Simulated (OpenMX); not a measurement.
# KF (Pm-3m) in OpenMX: equation of state

Aim: energy against volume of KF in PBE, for its equilibrium volume and stiffness.

Everything below comes from runs of OpenMX 3.8.5. Logs are shortened: lines on timing, memory, paths and dates and some standing lists are left out, and cuts for length are marked.

## 1. The structure

Symmetry: Pm-3m, No. 221, cubic system. The conventional cell has a = 3.259 Å, b = 3.259 Å, c = 3.259 Å, α = 90.00°, β = 90.00°, γ = 90.00°. K (site symmetry m-3m) is surrounded by 8 F at 2.82 Å. F (site symmetry m-3m) is surrounded by 8 K at 2.82 Å.

The cell comes from a database or a generator and needn't be the stable form of this composition.

## 2. Single point, PBE, 16.96 Å³/atom (volume scaled by 0.98)

KF.dat

```
System.CurrrentDirectory             ./
System.Name                          KF
DATA.PATH                            ./DFT_DATA13
level.of.stdout                      1
level.of.fileout                     0
Species.Number                       2
<Definition.of.Atomic.Species
  K   K10.0-s3p2d1           K_PBE13
  F   F6.0-s2p2d1            F_PBE13
Definition.of.Atomic.Species>

Atoms.Number                         2
Atoms.SpeciesAndCoordinates.Unit     FRAC
<Atoms.SpeciesAndCoordinates
    1  K     0.0000000000    0.0000000000    0.0000000000   4.500  4.500
    2  F     0.5000000000    0.5000000000    0.5000000000   3.500  3.500
Atoms.SpeciesAndCoordinates>

Atoms.UnitVectors.Unit               Ang
<Atoms.UnitVectors
     3.2370821598    0.0000000000    0.0000000000
     0.0000000000    3.2370821598    0.0000000000
     0.0000000000    0.0000000000    3.2370821598
Atoms.UnitVectors>

scf.XcType                           GGA-PBE
scf.SpinPolarization                 off
scf.ElectronicTemperature            580.226
scf.maxIter                          100
scf.EigenvalueSolver                 band
scf.Kgrid                            9 9 9
scf.Mixing.Type                      rmm-diisk
scf.Init.Mixing.Weight               0.05
scf.Min.Mixing.Weight                0.001
scf.Max.Mixing.Weight                0.3
scf.Mixing.History                   25
scf.Mixing.StartPulay                8
scf.criterion                        1.0e-8
MD.Type                              nomd
scf.Ngrid                            36 36 36
scf.energycutoff                     350.0
```

Potentials or basis: OpenMX 2013 PBE set, K10.0-s3p2d1, F6.0-s2p2d1, fixed grid of 36 × 36 × 36 points.

Started as:

```console
$ openmx KF.dat -nt 1 > KF.std
```

KF.out:

```text
Required cutoff energy (Ryd) for 3D-grids = 341.8217
      Used cutoff energy (Ryd) for 3D-grids = 341.8217, 341.8217, 341.8217
  Num. of grids of a-, b-, and c-axes = 36, 36, 36

  Num.Grid1.    36
  Num.Grid2.    36
  Num.Grid3.    36

  Cell_Volume =    228.906262382179 (Bohr^3)
  GridVol     =      0.004906255624 (Bohr^3)
  Cell vectors (bohr) of the grid cell (gtv)
    gtv_a =  0.169922174571,  0.000000000000,  0.000000000000
    gtv_b =  0.000000000000,  0.169922174571,  0.000000000000
    gtv_c =  0.000000000000,  0.000000000000,  0.169922174571
    |gtv_a| =  0.169922174571
    |gtv_b| =  0.169922174571
    |gtv_c| =  0.169922174571

***********************************************************

***********************************************************
                  SCF history at MD= 1
***********************************************************

   SCF=   1  NormRD=  1.000000000000  Uele= -12.275026403025
   SCF=   2  NormRD=  1.410414114503  Uele= -12.188562522153
   SCF=   3  NormRD=  1.345042298424  Uele= -12.164896568144
   SCF=   4  NormRD=  0.668524337375  Uele= -11.918490516777
   SCF=   5  NormRD=  0.343676253477  Uele= -11.755942972904
   SCF=   6  NormRD=  0.288851714965  Uele= -11.695373420151
   SCF=   7  NormRD=  0.215918177216  Uele= -11.687320847943
   SCF=   8  NormRD=  0.153740703303  Uele= -11.684879964948
   SCF=   9  NormRD=  0.009741241515  Uele= -11.675041476332
   SCF=  10  NormRD=  0.009440662371  Uele= -11.668266339264
   SCF=  11  NormRD=  0.000345440098  Uele= -11.670145093494
   SCF=  12  NormRD=  0.000034849844  Uele= -11.670231787156
   SCF=  13  NormRD=  0.000001356846  Uele= -11.670217973723
   SCF=  14  NormRD=  0.000000172747  Uele= -11.670217574346
   SCF=  15  NormRD=  0.000000036277  Uele= -11.670217518316
   SCF=  16  NormRD=  0.000000001555  Uele= -11.670217504113
   SCF=  17  NormRD=  0.000000000184  Uele= -11.670217503551

***********************************************************
        Total energy (Hartree) at MD = 1
***********************************************************

  Uele.        -11.670217503551

  Ukin.         27.977905571208
  UH0.       -1030.827735584911
  UH1.           0.026019118655
  Una.         -29.137296185416
  Unl.           0.892871405128
  Uxc0.         -5.041387766136
  Uxc1.         -5.041387766136
  Ucore.       987.776716751384
  Uhub.          0.000000000000
  Ucs.           0.000000000000
  Uzs.           0.000000000000
  Uzo.           0.000000000000
[... 81 lines left out ...]
    2   -1.06300492929697  -1.06300492929697
    3   -0.73852621496615  -0.73852621496615
    4   -0.73852621373464  -0.73852621373464
    5   -0.73852620589401  -0.73852620589401
    6   -0.36845331878580  -0.36845331878580
    7   -0.36845331565802  -0.36845331565802
    8   -0.36845330118981  -0.36845330118981
    9   -0.13235357376902  -0.13235357376902
   10   -0.06347718195482  -0.06347718195482
   11   -0.06347716337196  -0.06347716337196
   12    0.13403650063478   0.13403650063478
   13    0.13403650592086   0.13403650592086
   14    0.13403650699625   0.13403650699625
   [... 13 higher levels ...]

***********************************************************
                   Mulliken populations
***********************************************************

  Total spin moment (muB)   0.000000000

                    Up spin      Down spin     Sum           Diff
      1    K      4.151645312  4.151645312   8.303290625   0.000000000
      2    F      3.848354688  3.848354688   7.696709375   0.000000000

 Sum of MulP: up   =     8.00000 down          =     8.00000
              total=    16.00000 ideal(neutral)=    16.00000

  Decomposed Mulliken populations

    1    K          Up spin      Down spin     Sum           Diff
            multiple
  s           0    1.006627001  1.006627001   2.013254003   0.000000000
   sum over m      1.006627001  1.006627001   2.013254003   0.000000000
  s           1    0.059961654  0.059961654   0.119923308   0.000000000
   sum over m      0.059961654  0.059961654   0.119923308   0.000000000
  s           2   -0.000087435 -0.000087435  -0.000174870   0.000000000
   sum over m     -0.000087435 -0.000087435  -0.000174870   0.000000000
   sum over m+mul  1.066501220  1.066501220   2.133002441   0.000000000
  px          0    0.993496641  0.993496641   1.986993283   0.000000000
  py          0    0.993496662  0.993496662   1.986993324   0.000000000
  pz          0    0.993496654  0.993496654   1.986993308   0.000000000
   sum over m      2.980489957  2.980489957   5.960979915   0.000000000
  px          1    0.007545251  0.007545251   0.015090502   0.000000000
  py          1    0.007545297  0.007545297   0.015090595   0.000000000
  pz          1    0.007545290  0.007545290   0.015090581   0.000000000
   sum over m      0.022635839  0.022635839   0.045271678   0.000000000
   sum over m+mul  3.003125796  3.003125796   6.006251593   0.000000000
  d3z^2-r^2   0    0.011222781  0.011222781   0.022445562   0.000000000
  dx^2-y^2    0    0.011222771  0.011222771   0.022445543   0.000000000
  dxy         0    0.019857570  0.019857570   0.039715141   0.000000000
  dxz         0    0.019857565  0.019857565   0.039715129   0.000000000
  dyz         0    0.019857609  0.019857609   0.039715217   0.000000000
   sum over m      0.082018296  0.082018296   0.164036592   0.000000000
   sum over m+mul  0.082018296  0.082018296   0.164036592   0.000000000

    2    F          Up spin      Down spin     Sum           Diff
            multiple
  s           0    0.977639365  0.977639365   1.955278731   0.000000000
   sum over m      0.977639365  0.977639365   1.955278731   0.000000000
  s           1    0.003408240  0.003408240   0.006816480   0.000000000
   sum over m      0.003408240  0.003408240   0.006816480   0.000000000
   sum over m+mul  0.981047605  0.981047605   1.962095210   0.000000000
  px          0    0.950184956  0.950184956   1.900369912   0.000000000
  py          0    0.950184811  0.950184811   1.900369621   0.000000000
  pz          0    0.950184835  0.950184835   1.900369669   0.000000000
   sum over m      2.850554601  2.850554601   5.701109202   0.000000000
  px          1    0.004688814  0.004688814   0.009377628   0.000000000
  py          1    0.004688810  0.004688810   0.009377621   0.000000000
  pz          1    0.004688810  0.004688810   0.009377621   0.000000000
   sum over m      0.014066435  0.014066435   0.028132870   0.000000000
   sum over m+mul  2.864621036  2.864621036   5.729242072   0.000000000
  d3z^2-r^2   0    0.000587318  0.000587318   0.001174635   0.000000000
  dx^2-y^2    0    0.000587318  0.000587318   0.001174635   0.000000000
  dxy         0    0.000503803  0.000503803   0.001007607   0.000000000
  dxz         0    0.000503803  0.000503803   0.001007606   0.000000000
  dyz         0    0.000503804  0.000503804   0.001007609   0.000000000
   sum over m      0.002686046  0.002686046   0.005372092   0.000000000
   sum over m+mul  0.002686046  0.002686046   0.005372092   0.000000000

***********************************************************
       xyz-coordinates (Ang) and forces (Hartree/Bohr)
***********************************************************

<coordinates.forces
  2
    1     K     0.00000   0.00000   0.00000  -0.000000000026 -0.000000000000 -0.000000000000
    2     F     1.61854   1.61854   1.61854   0.000000000026  0.000000000000  0.000000000000
coordinates.forces>

***********************************************************
       Fractional coordinates of the final structure
***********************************************************

     1      K     0.00000000000000   0.00000000000000   0.00000000000000
     2      F     0.50000000000000   0.50000000000000   0.50000000000000
```

KF.std:

```text
*******************************************************
 Welcome to OpenMX   Ver. 3.8.5
 Copyright (C), 2002-2014, T. Ozaki
 OpenMX comes with ABSOLUTELY NO WARRANTY.
 This is free software, and you are welcome to
 redistribute it under the constitution of the GNU-GPL.
*******************************************************
[... 203 lines left out ...]
  Uzs   =       0.000000000000
  Uzo   =       0.000000000000
  Uef   =       0.000000000000
  UvdW  =       0.000000000000
  Utot  =     -53.374294456225

*******************************************************
             MD or geometry opt. at MD = 1
*******************************************************

outputting data on grids to files...

The calculation was normally finished.
```

Wall time 2.2 min (1 thread of Arm Neoverse V1, shared host); peak memory 1.1 GiB.

Results:

```
Free energy            : -1452.3885 eV
Band gap on the k mesh : 6.38 eV, indirect (least direct gap 6.42 eV)
Mulliken charges       : K +0.70; F -0.70 e
```

Caveat: Mulliken charges move with the basis; an odd mesh through Γ misses points on the zone boundary, where band edges often lie; the basis of atomic orbitals isn't converged, which shifts pressures, moduli and gaps.

## 3. Single point, PBE, 17.65 Å³/atom (volume scaled by 1.02)

Edit KF.dat of step 2 so:

```diff
@@ -20,5 +20,5 @@
 <Atoms.UnitVectors
-     3.2370821598    0.0000000000    0.0000000000
-     0.0000000000    3.2370821598    0.0000000000
-     0.0000000000    0.0000000000    3.2370821598
+     3.2805381124    0.0000000000    0.0000000000
+     0.0000000000    3.2805381124    0.0000000000
+     0.0000000000    0.0000000000    3.2805381124
 Atoms.UnitVectors>
```

Potentials or basis: OpenMX 2013 PBE set, K10.0-s3p2d1, F6.0-s2p2d1, fixed grid of 36 × 36 × 36 points.

Started as:

```console
$ openmx KF.dat -nt 1 > KF.std
```

Wall time 1.8 min (1 thread of Arm Neoverse V1, shared host); peak memory 0.99 GiB.

Results (log left out):

```
Free energy            : -1452.3873 eV
Band gap on the k mesh : 6.10 eV, indirect (least direct gap 6.15 eV)
Mulliken charges       : K +0.69; F -0.69 e
```

Caveat: Mulliken charges move with the basis; an odd mesh through Γ misses points on the zone boundary, where band edges often lie; the basis of atomic orbitals isn't converged, which shifts pressures, moduli and gaps.

## 4. Single point, PBE, 16.61 Å³/atom (volume scaled by 0.96)

Edit KF.dat of step 3 so:

```diff
@@ -20,5 +20,5 @@
 <Atoms.UnitVectors
-     3.2805381124    0.0000000000    0.0000000000
-     0.0000000000    3.2805381124    0.0000000000
-     0.0000000000    0.0000000000    3.2805381124
+     3.2149096683    0.0000000000    0.0000000000
+     0.0000000000    3.2149096683    0.0000000000
+     0.0000000000    0.0000000000    3.2149096683
 Atoms.UnitVectors>
```

Started as:

```console
$ openmx KF.dat -nt 1 > KF.std
```

Run time: 2.3 min. Hardware: 1 thread of Arm Neoverse V1, shared host; peak memory 1.1 GiB.

It converged, with:

```
Free energy            : -1452.3846 eV
Band gap on the k mesh : 6.54 eV, indirect (least direct gap 6.57 eV)
Mulliken charges       : K +0.70; F -0.70 e
```

Caveat: Mulliken charges move with the basis; an odd mesh through Γ misses points on the zone boundary, where band edges often lie; the basis of atomic orbitals isn't converged, which shifts pressures, moduli and gaps.

## 5. Single point, PBE, 18.00 Å³/atom (volume scaled by 1.04)

Edit KF.dat of step 4 so:

```diff
@@ -20,5 +20,5 @@
 <Atoms.UnitVectors
-     3.2149096683    0.0000000000    0.0000000000
-     0.0000000000    3.2149096683    0.0000000000
-     0.0000000000    0.0000000000    3.2149096683
+     3.3018409049    0.0000000000    0.0000000000
+     0.0000000000    3.3018409049    0.0000000000
+     0.0000000000    0.0000000000    3.3018409049
 Atoms.UnitVectors>
```

Started as:

```console
$ openmx KF.dat -nt 1 > KF.std
```

Run time: 1.8 min. Hardware: 1 thread of Arm Neoverse V1, shared host; peak memory 0.97 GiB.

It converged, with:

- Free energy: -1452.3829 eV
- Band gap on the k mesh: 5.97 eV, indirect (least direct gap 6.02 eV)
- Mulliken charges: K +0.69; F -0.69 e

Caveat: Mulliken charges move with the basis; an odd mesh through Γ misses points on the zone boundary, where band edges often lie; the basis of atomic orbitals isn't converged, which shifts pressures, moduli and gaps.

## 6. Single point, PBE, 16.27 Å³/atom (volume scaled by 0.94)

Edit KF.dat of step 5 so:

```diff
@@ -20,5 +20,5 @@
 <Atoms.UnitVectors
-     3.3018409049    0.0000000000    0.0000000000
-     0.0000000000    3.3018409049    0.0000000000
-     0.0000000000    0.0000000000    3.3018409049
+     3.1924270469    0.0000000000    0.0000000000
+     0.0000000000    3.1924270469    0.0000000000
+     0.0000000000    0.0000000000    3.1924270469
 Atoms.UnitVectors>
```

Potentials or basis: OpenMX 2013 PBE set, K10.0-s3p2d1, F6.0-s2p2d1, fixed grid of 36 × 36 × 36 points.

Started as:

```console
$ openmx KF.dat -nt 1 > KF.std
```

Wall time 2.3 min (1 thread of Arm Neoverse V1, shared host); peak memory 1.1 GiB.

The run converged. Its results:

* Free energy: -1452.3770 eV
* Band gap on the k mesh: 6.70 eV, indirect (least direct gap 6.73 eV)
* Mulliken charges: K +0.70; F -0.70 e

Caveat: Mulliken charges move with the basis; an odd mesh through Γ misses points on the zone boundary, where band edges often lie; the basis of atomic orbitals isn't converged, which shifts pressures, moduli and gaps.

## 7. Single point, PBE, 18.34 Å³/atom (volume scaled by 1.06)

Edit KF.dat of step 6 so:

```diff
@@ -20,5 +20,5 @@
 <Atoms.UnitVectors
-     3.1924270469    0.0000000000    0.0000000000
-     0.0000000000    3.1924270469    0.0000000000
-     0.0000000000    0.0000000000    3.1924270469
+     3.3228723057    0.0000000000    0.0000000000
+     0.0000000000    3.3228723057    0.0000000000
+     0.0000000000    0.0000000000    3.3228723057
 Atoms.UnitVectors>
```

Started as:

```console
$ openmx KF.dat -nt 1 > KF.std
```

Run time: 1.8 min. Hardware: 1 thread of Arm Neoverse V1, shared host; peak memory 0.96 GiB.

The run converged. Its results:

| Item | Value |
| --- | --- |
| Free energy | -1452.3763 eV |
| Band gap on the k mesh | 5.85 eV, indirect (least direct gap 5.90 eV) |
| Mulliken charges | K +0.69; F -0.69 e |

Caveat: Mulliken charges move with the basis; an odd mesh through Γ misses points on the zone boundary, where band edges often lie; the basis of atomic orbitals isn't converged, which shifts pressures, moduli and gaps.

## 8. Equation of state, PBE

Potentials or basis: OpenMX 2013 PBE set, K10.0-s3p2d1, F6.0-s2p2d1, fixed grid of 36 × 36 × 36 points.

No new run: the results of the series are fitted here.

What came out:

```yaml
Equilibrium_volume: 17.23 Å³/atom
Bulk_modulus: 33 GPa
Pressure_derivative_of_the_bulk_modulus: "5.5 (rough: it moves with the points fitted)"
```

Energy against volume, from the lowest point:
```tsv
volume (Å³/atom)	energy (meV/atom)
16.268	6.18
16.614	2.37
16.960	0.39
17.306	0.00
17.652	1.00
17.999	3.18
18.345	6.50
```

Caveat: volumes in these bases differ from converged ones by about 1 %, for some elements by several; the basis of atomic orbitals isn't converged, which shifts pressures, moduli and gaps.
